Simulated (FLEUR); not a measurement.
# TiNb (Cmmm) in FLEUR: notebook

One crystal, TiNb, is run at these levels: LDA; tasks: band structure, equation of state.

Program: FLEUR MaX-R8.1 (later development tree). These are calculated values, not measurements. Logs are shortened: lines on timing, memory, paths and dates and some standing lists are left out, and cuts for length are marked.

## 1. Starting point

Symmetry: Cmmm, No. 65, orthorhombic system. The conventional cell has a = 3.282 Å, b = 4.636 Å, c = 4.646 Å, α = 90.00°, β = 90.00°, γ = 90.00°. Around Nb (site symmetry mmm) lie 4 Nb at 2.84 Å and 4 Ti at 2.84 Å. Around Ti (site symmetry mmm) lie 4 Ti at 2.84 Å and 4 Nb at 2.84 Å.

The cell comes from a database or a generator and needn't be the stable form of this composition.

## 2. Band structure, LDA

The input, inp.xml:

```xml
<?xml version="1.0" encoding="UTF-8" standalone="no"?>
<fleurInput fleurInputVersion="0.39">
   <comment>
      TiNb                                                                                                
   </comment>
   <calculationSetup>
      <cutoffs Kmax="4.1" Gmax="12.7" GmaxXC="12.7" numbands="0"/>
      <scfLoop itmax="60" minDistance="0.00001" maxIterBroyd="15" imix="Anderson" alpha="0.05" precondParam="0.0" spinf="2.0" sdNocoIR="T"/>
      <coreElectrons ctail="T" frcor="F" kcrel="0" coretail_lmax="0"/>
      <xcFunctional name="vwn" relativisticCorrections="F"/>
      <magnetism jspins="1"/>
      <soc l_soc="F" theta="0.0" phi="0.0" spav="F"/>
      <expertModes spex="0" secvar="F"/>
      <geometryOptimization l_f="F" forcealpha="1.0" forcemix="BFGS" epsdisp="0.00001" epsforce="0.00001"/>
      <ldaU l_linMix="F" mixParam="0.05" spinf="1.0"/>
   </calculationSetup>
   <cell>
      <bzIntegration valenceElectrons="25.0" mode="hist" fermiSmearingEnergy="0.00183747">
         <kPointListSelection listName="default-1"/>
         <!-- k-points included here -->
         <xi:include xmlns:xi="http://www.w3.org/2001/XInclude" href="kpts.xml"> </xi:include>
      </bzIntegration>
      <!-- symmetry operations included here -->
      <xi:include xmlns:xi="http://www.w3.org/2001/XInclude" href="sym.xml"> </xi:include>
      <bulkLattice scale="1.0">
         <bravaisMatrix>
[... 33 lines left out ...]
         <energyParameters s="4" p="4" d="3" f="4"/>
         <lo type="SCLO" l="0" n="3" eDeriv="0"/>
         <lo type="SCLO" l="1" n="3" eDeriv="0"/>
         <lo type="SCLO" l="1" n="3" eDeriv="1"/>
         <lo type="SCLO" l="2" n="3" eDeriv="2"/>
         <lo type="SCLO" l="3" n="4" eDeriv="2"/>
      </species>
   </atomSpecies>
   <atomGroups>
      <atomGroup species="Niobium (Nb)">
         <relPos label="                   1">.0000000000 .0000000000 .0000000000</relPos>
         <force calculate="T" relaxXYZ="TTT"/>
      </atomGroup>
      <atomGroup species="Titanium (Ti)">
         <relPos label="                   2">1.000/2.000 1.000/2.000 1.000/2.000</relPos>
         <force calculate="T" relaxXYZ="TTT"/>
      </atomGroup>
   </atomGroups>
   <output dos="F" band="F" slice="F">
      <checks vchk="F" cdinf="F"/>
      <bandDOS minEnergy="-.5*Htr" maxEnergy="0.5*Htr" sigma="0.015" storeEVData="T"/>
      <vacuumDOS vacdos="F" integ="F" star="F" nstars="0" locx1="0.0" locy1="0.0" locx2="0.0" locy2="0.0" nstm="0" tworkf="0.0"/>
      <unfoldingBand unfoldBand="F" supercellX="1" supercellY="1" supercellZ="1"/>
      <plotting iplot="0" polar="F">
         <plot TwoD="T" vec1="  1.0  0.0  0.0" vec2="  0.0  1.0  0.0" vec3="  0.0  0.0  1.0" zero="  0.0  0.0  0.0" file="plot"/>
      </plotting>
      <chargeDensitySlicing numkpt="0" minEigenval="0.0" maxEigenval="0.0" nnne="0" pallst="F"/>
      <specialOutput eonly="F"/>
      <moessbauerParams electricFieldGradient="T" isomerShift="T" coreHyperfine="T" valenceHyperfine="T"/>
      <magneticCircularDichroism mcd="F" energyLo="-10.0" energyUp="0.0"/>
   </output>
  <!-- We include the file relax.xml here to enable relaxations (see documentation) -->
  <xi:include xmlns:xi="http://www.w3.org/2001/XInclude" href="relax.xml"> <xi:fallback/> </xi:include>
</fleurInput>
```

The input, crystal.txt:

```
TiNb
&input cartesian=F /
1.6410044300  -2.3180454500  0.0000000000
1.6410044300  2.3180454500  0.0000000000
0.0000000000  0.0000000000  4.6459459700
1.8897261246
1.0 1.0 1.0

2
41 0.0000000000  0.0000000000  0.0000000000
22 0.5000000000  0.5000000000  0.5000000000

&kpt div1=10 div2=10 div3=6 gamma=T /
```

The input, inp.xml (bands):

```
<?xml version="1.0" encoding="UTF-8" standalone="no"?>
<fleurInput fleurInputVersion="0.39">
   <comment>
      TiNb                                                                                                
   </comment>
   <calculationSetup>
      <cutoffs Kmax="4.1" Gmax="12.7" GmaxXC="12.7" numbands="0"/>
      <scfLoop itmax="60" minDistance="0.00001" maxIterBroyd="15" imix="Anderson" alpha="0.05" precondParam="0.0" spinf="2.0" sdNocoIR="T"/>
      <coreElectrons ctail="T" frcor="F" kcrel="0" coretail_lmax="0"/>
      <xcFunctional name="vwn" relativisticCorrections="F"/>
      <magnetism jspins="1"/>
      <soc l_soc="F" theta="0.0" phi="0.0" spav="F"/>
      <expertModes spex="0" secvar="F"/>
      <geometryOptimization l_f="F" forcealpha="1.0" forcemix="BFGS" epsdisp="0.00001" epsforce="0.00001"/>
      <ldaU l_linMix="F" mixParam="0.05" spinf="1.0"/>
   </calculationSetup>
   <cell>
      <bzIntegration valenceElectrons="25.0" mode="hist" fermiSmearingEnergy="0.00183747">
         <kPointListSelection listName="path-1"/>
         <!-- k-points included here -->
         <xi:include xmlns:xi="http://www.w3.org/2001/XInclude" href="kpts.xml"> </xi:include>
      </bzIntegration>
      <!-- symmetry operations included here -->
      <xi:include xmlns:xi="http://www.w3.org/2001/XInclude" href="sym.xml"> </xi:include>
      <bulkLattice scale="1.0">
         <bravaisMatrix>
[... 32 lines left out ...]
         </electronConfig>
         <energyParameters s="4" p="4" d="3" f="4"/>
         <lo type="SCLO" l="0" n="3" eDeriv="0"/>
         <lo type="SCLO" l="1" n="3" eDeriv="0"/>
         <lo type="SCLO" l="1" n="3" eDeriv="1"/>
         <lo type="SCLO" l="2" n="3" eDeriv="2"/>
         <lo type="SCLO" l="3" n="4" eDeriv="2"/>
      </species>
   </atomSpecies>
   <atomGroups>
      <atomGroup species="Niobium (Nb)">
         <relPos label="                   1">.0000000000 .0000000000 .0000000000</relPos>
         <force calculate="T" relaxXYZ="TTT"/>
      </atomGroup>
      <atomGroup species="Titanium (Ti)">
         <relPos label="                   2">1.000/2.000 1.000/2.000 1.000/2.000</relPos>
         <force calculate="T" relaxXYZ="TTT"/>
      </atomGroup>
   </atomGroups>
   <output dos="F" band="T" slice="F">
      <checks vchk="F" cdinf="F"/>
      <bandDOS minEnergy="-.5*Htr" maxEnergy="0.5*Htr" sigma="0.015" storeEVData="T"/>
      <vacuumDOS vacdos="F" integ="F" star="F" nstars="0" locx1="0.0" locy1="0.0" locx2="0.0" locy2="0.0" nstm="0" tworkf="0.0"/>
      <unfoldingBand unfoldBand="F" supercellX="1" supercellY="1" supercellZ="1"/>
      <plotting iplot="0" polar="F">
         <plot TwoD="T" vec1="  1.0  0.0  0.0" vec2="  0.0  1.0  0.0" vec3="  0.0  0.0  1.0" zero="  0.0  0.0  0.0" file="plot"/>
      </plotting>
      <chargeDensitySlicing numkpt="0" minEigenval="0.0" maxEigenval="0.0" nnne="0" pallst="F"/>
      <specialOutput eonly="F"/>
      <moessbauerParams electricFieldGradient="T" isomerShift="T" coreHyperfine="T" valenceHyperfine="T"/>
      <magneticCircularDichroism mcd="F" energyLo="-10.0" energyUp="0.0"/>
   </output>
  <!-- We include the file relax.xml here to enable relaxations (see documentation) -->
  <xi:include xmlns:xi="http://www.w3.org/2001/XInclude" href="relax.xml"> <xi:fallback/> </xi:include>
</fleurInput>
```

Potentials or basis: all-electron, FLAPW.

Launch:

```console
> inpgen -f crystal.txt -profile fastHighL
> # inp.xml edited to the form shown
> fleur_MPI
> fleur_MPI   # second run, on inp.xml (bands)
```

The log of the run:

```text
Welcome to FLEUR        (www.flapw.de)
      MaX-Release 8.1          (www.max-centre.eu)

 ========== k-point set info ==========
 Selected k-point list: default-1
 k-point list type: mesh
 10 x 10 x 6
 Number of k points: 124

 ------------Calculation Setup---------------------------
 Number of MPI-tasks      :            1
 Number of PE/node        :            1
 Number of OMP-threads    :            1
 Most efficient MPI parallelization for:
           1           2           4          31          62         124
 Additional eigenvalue parallelization possible
 Number of basis functions:          360
 Approximate size of matrices (H+S) per k-point:         0.002 GB
 --------------------------------------------------------
 Iteration:     1   Distance:      15.06192632 me/bohr^3
 Iteration:     2   Distance:       9.46553036 me/bohr^3
 Iteration:     3   Distance:       7.81614320 me/bohr^3
 Iteration:     4   Distance:       3.36598762 me/bohr^3
 Iteration:     5   Distance:       2.93698613 me/bohr^3
 Iteration:     6   Distance:       0.71403130 me/bohr^3
 Iteration:     7   Distance:       0.64409139 me/bohr^3
 Iteration:     8   Distance:       0.17510064 me/bohr^3
 Iteration:     9   Distance:       0.16367650 me/bohr^3
 Iteration:    10   Distance:       0.02813550 me/bohr^3
 Iteration:    11   Distance:       0.05873993 me/bohr^3
 Iteration:    12   Distance:       0.00927469 me/bohr^3
 Iteration:    13   Distance:       0.00699540 me/bohr^3
 Iteration:    14   Distance:       0.00025988 me/bohr^3
 Iteration:    15   Distance:       0.00011152 me/bohr^3
 Iteration:    16   Distance:       0.00009064 me/bohr^3
 Iteration:    17   Distance:       0.00006405 me/bohr^3
 Iteration:    18   Distance:       0.00001866 me/bohr^3
 Iteration:    19   Distance:       0.00000461 me/bohr^3

 ********************************************************************
 Run finished successfully
 Stop message:
   all done
 ********************************************************************
```

Run time: 2.1 min. Hardware: 1 thread of Arm Neoverse V1, shared host; peak memory 0.07 GiB.

What came out:

| Quantity | Value |
| --- | --- |
| Free energy | -127035.6921 eV |
| Band gap along the path | none (metal or under the smearing width) |
| Valence electrons inside the program's atomic spheres | Nb 11.02; Ti 10.61 (radii Nb 2.49, Ti 2.49 bohr) |

Levels at the corners of the path, in eV from the Fermi level:
| point | band 9 | band 10 | band 11 | band 12 | band 13 | band 14 | band 15 | band 16 |
| --- | --- | --- | --- | --- | --- | --- | --- | --- |
| Γ | -5.90 | -3.17 | -1.20 | 0.70 | 0.70 | 0.71 | 1.76 | 2.67 |
| X | -2.45 | -2.31 | -1.96 | -1.18 | 0.44 | 2.75 | 2.84 | 3.10 |
| S | -2.56 | -1.62 | -1.52 | -0.75 | -0.42 | 0.22 | 2.43 | 3.04 |
| R | -3.32 | -3.06 | -1.26 | -0.69 | 1.40 | 2.15 | 2.73 | 2.83 |
| A | -1.72 | -1.69 | -1.15 | -0.73 | -0.69 | -0.51 | 3.06 | 3.08 |
| Z | -4.19 | -3.77 | -0.78 | -0.23 | 0.14 | 0.47 | 2.28 | 2.35 |
| Γ | -5.90 | -3.17 | -1.20 | 0.70 | 0.70 | 0.71 | 1.76 | 2.67 |
| Y | -3.53 | -2.96 | -2.55 | -1.01 | 1.72 | 2.87 | 3.37 | 3.96 |
| X1 | -2.45 | -2.31 | -1.96 | -1.18 | 0.44 | 2.75 | 2.84 | 3.10 |
| A1 | -1.72 | -1.69 | -1.15 | -0.73 | -0.69 | -0.51 | 3.06 | 3.08 |
| T | -2.89 | -2.03 | -1.48 | -0.78 | 0.83 | 1.16 | 1.69 | 1.94 |
| Y | -3.53 | -2.96 | -2.55 | -1.01 | 1.72 | 2.87 | 3.37 | 3.96 |
| Z | -4.19 | -3.77 | -0.78 | -0.23 | 0.14 | 0.47 | 2.28 | 2.35 |
| T | -2.89 | -2.03 | -1.48 | -0.78 | 0.83 | 1.16 | 1.69 | 1.94 |

Core levels (eV from the Fermi level):
| atom | levels |
| --- | --- |
| 1 Nb | 1s1/2 -18768.8, 2s1/2 -2621.8, 2p1/2 -2407.5, 2p3/2 -2311.9, 3s1/2 -433.2, 3p1/2 -352.5, 3p3/2 -337.0, 3d3/2 -193.9, 3d5/2 -191.0 |
| 2 Ti | 1s1/2 -4848.8, 2s1/2 -529.0, 2p1/2 -441.4, 2p3/2 -435.6 |

## 3. Equation of state, LDA, 16.61 Å³/atom (volume scaled by 0.94)

Changes to inp.xml since step 2:

```diff
@@ -24,3 +24,3 @@
       <xi:include xmlns:xi="http://www.w3.org/2001/XInclude" href="sym.xml"> </xi:include>
-      <bulkLattice scale="1.0">
+      <bulkLattice scale="0.9795861087">
          <bravaisMatrix>
@@ -34,3 +34,3 @@
       <species name="Niobium (Nb)" element="Nb" atomicNumber="41">
-         <mtSphere radius="2.49" gridPoints="823" logIncrement="0.015"/>
+         <mtSphere radius="2.41" gridPoints="823" logIncrement="0.015"/>
          <atomicCutoffs lmax="10" lnonsphr="10"/>
@@ -51,3 +51,3 @@
       <species name="Titanium (Ti)" element="Ti" atomicNumber="22">
-         <mtSphere radius="2.49" gridPoints="823" logIncrement="0.015"/>
+         <mtSphere radius="2.41" gridPoints="823" logIncrement="0.015"/>
          <atomicCutoffs lmax="10" lnonsphr="10"/>
```

Potentials or basis: all-electron, FLAPW.

Launch:

```console
> inpgen -f crystal.txt -profile fastHighL
> # inp.xml edited to the form shown
> fleur_MPI
```

The log of the run:

```text
Welcome to FLEUR        (www.flapw.de)
      MaX-Release 8.1          (www.max-centre.eu)

 ========== k-point set info ==========
 Selected k-point list: default-1
 k-point list type: mesh
 10 x 10 x 6
 Number of k points: 124

 ------------Calculation Setup---------------------------
 Number of MPI-tasks      :            1
 Number of PE/node        :            1
 Number of OMP-threads    :            1
 Most efficient MPI parallelization for:
           1           2           4          31          62         124
 Additional eigenvalue parallelization possible
 Number of basis functions:          342
 Approximate size of matrices (H+S) per k-point:         0.002 GB
 --------------------------------------------------------
 Iteration:     1   Distance:      14.88107594 me/bohr^3
 Iteration:     2   Distance:       9.54167492 me/bohr^3
 Iteration:     3   Distance:       7.64159337 me/bohr^3
 Iteration:     4   Distance:       3.33081476 me/bohr^3
 Iteration:     5   Distance:       2.81962857 me/bohr^3
 Iteration:     6   Distance:       0.69260445 me/bohr^3
 Iteration:     7   Distance:       0.61771577 me/bohr^3
 Iteration:     8   Distance:       0.14131891 me/bohr^3
 Iteration:     9   Distance:       0.18836283 me/bohr^3
 Iteration:    10   Distance:       0.03736510 me/bohr^3
 Iteration:    11   Distance:       0.03253518 me/bohr^3
 Iteration:    12   Distance:       0.00375766 me/bohr^3
 Iteration:    13   Distance:       0.00096056 me/bohr^3
 Iteration:    14   Distance:       0.00030571 me/bohr^3
 Iteration:    15   Distance:       0.00008748 me/bohr^3
 Iteration:    16   Distance:       0.00004721 me/bohr^3
 Iteration:    17   Distance:       0.00003435 me/bohr^3
 Iteration:    18   Distance:       0.00000954 me/bohr^3

 ********************************************************************
 Run finished successfully
 Stop message:
   all done
 ********************************************************************
```

It took 1.8 min on 1 thread of Arm Neoverse V1, shared host; peak memory 0.08 GiB.

What came out:

```yaml
Free_energy: -127035.7730 eV
Band_gap_on_the_k_mesh: none (metal or under the smearing width)
Valence_electrons_inside_the_program's_atomic_spheres: Nb 10.87; Ti 10.52 (radii Nb 2.41, Ti 2.41 bohr)
```

## 4. Equation of state, LDA, 16.97 Å³/atom (volume scaled by 0.96)

Changes to inp.xml since step 3:

```diff
@@ -24,3 +24,3 @@
       <xi:include xmlns:xi="http://www.w3.org/2001/XInclude" href="sym.xml"> </xi:include>
-      <bulkLattice scale="0.9795861087">
+      <bulkLattice scale="0.9864848297">
          <bravaisMatrix>
```

Launch:

```console
> inpgen -f crystal.txt -profile fastHighL
> # inp.xml edited to the form shown
> fleur_MPI
```

Wall time 1.8 min (1 thread of Arm Neoverse V1, shared host); peak memory 0.09 GiB.

It converged, with:

```
Free energy                                           : -127035.7577 eV
Band gap on the k mesh                                : none (metal or under the smearing width)
Valence electrons inside the program's atomic spheres : Nb 10.84; Ti 10.49 (radii Nb 2.41, Ti 2.41 bohr)
```

## 5. Equation of state, LDA, 17.67 Å³/atom

Changes to inp.xml since step 4:

```diff
@@ -24,3 +24,3 @@
       <xi:include xmlns:xi="http://www.w3.org/2001/XInclude" href="sym.xml"> </xi:include>
-      <bulkLattice scale="0.9864848297">
+      <bulkLattice scale="1.0000000000">
          <bravaisMatrix>
```

Launch:

```console
> inpgen -f crystal.txt -profile fastHighL
> # inp.xml edited to the form shown
> fleur_MPI
```

Run time: 2 min. Hardware: 1 thread of Arm Neoverse V1, shared host; peak memory 0.09 GiB.

The run converged. Its results:

```
Free energy                                           : -127035.6906 eV
Band gap on the k mesh                                : none (metal or under the smearing width)
Valence electrons inside the program's atomic spheres : Nb 10.78; Ti 10.43 (radii Nb 2.41, Ti 2.41 bohr)
```

## 6. Equation of state, LDA, 18.38 Å³/atom (volume scaled by 1.04)

Changes to inp.xml since step 5:

```diff
@@ -24,3 +24,3 @@
       <xi:include xmlns:xi="http://www.w3.org/2001/XInclude" href="sym.xml"> </xi:include>
-      <bulkLattice scale="1.0000000000">
+      <bulkLattice scale="1.0131594038">
          <bravaisMatrix>
```

Potentials or basis: all-electron, FLAPW.

Launch:

```console
> inpgen -f crystal.txt -profile fastHighL
> # inp.xml edited to the form shown
> fleur_MPI
```

It took 2.1 min on 1 thread of Arm Neoverse V1, shared host; peak memory 0.09 GiB.

It converged, with:

```
Free energy                                           : -127035.5821 eV
Band gap on the k mesh                                : none (metal or under the smearing width)
Valence electrons inside the program's atomic spheres : Nb 10.72; Ti 10.37 (radii Nb 2.41, Ti 2.41 bohr)
```

## 7. Equation of state, LDA, 18.73 Å³/atom (volume scaled by 1.06)

Changes to inp.xml since step 6:

```diff
@@ -24,3 +24,3 @@
       <xi:include xmlns:xi="http://www.w3.org/2001/XInclude" href="sym.xml"> </xi:include>
-      <bulkLattice scale="1.0131594038">
+      <bulkLattice scale="1.0196128224">
          <bravaisMatrix>
```

Launch:

```console
> inpgen -f crystal.txt -profile fastHighL
> # inp.xml edited to the form shown
> fleur_MPI
```

It took 2.4 min on 1 thread of Arm Neoverse V1, shared host; peak memory 0.09 GiB.

Results (log left out):

| Quantity | Value |
| --- | --- |
| Free energy | -127035.5146 eV |
| Band gap on the k mesh | none (metal or under the smearing width) |
| Valence electrons inside the program's atomic spheres | Nb 10.69; Ti 10.35 (radii Nb 2.41, Ti 2.41 bohr) |

## 8. Equation of state, LDA

Potentials or basis: all-electron, FLAPW.

No new run: the results of the series are fitted here.

What came out:

```
Equilibrium volume                        : 16.40 Å³/atom (rough: see the caveat)
Bulk modulus at fixed shape and positions : 154 GPa (rough)
```

Energy against volume, from the lowest point:
```tsv
volume (Å³/atom)	energy (meV/atom)
16.612	0.00
16.966	7.67
17.673	41.22
18.380	95.47
18.733	129.21
```

Caveat: the minimum lies near or beyond the end of the volumes run; the cell was scaled at fixed shape and fractional positions, which overstates the stiffness of a crystal with free parameters, most of all of layers and chains.
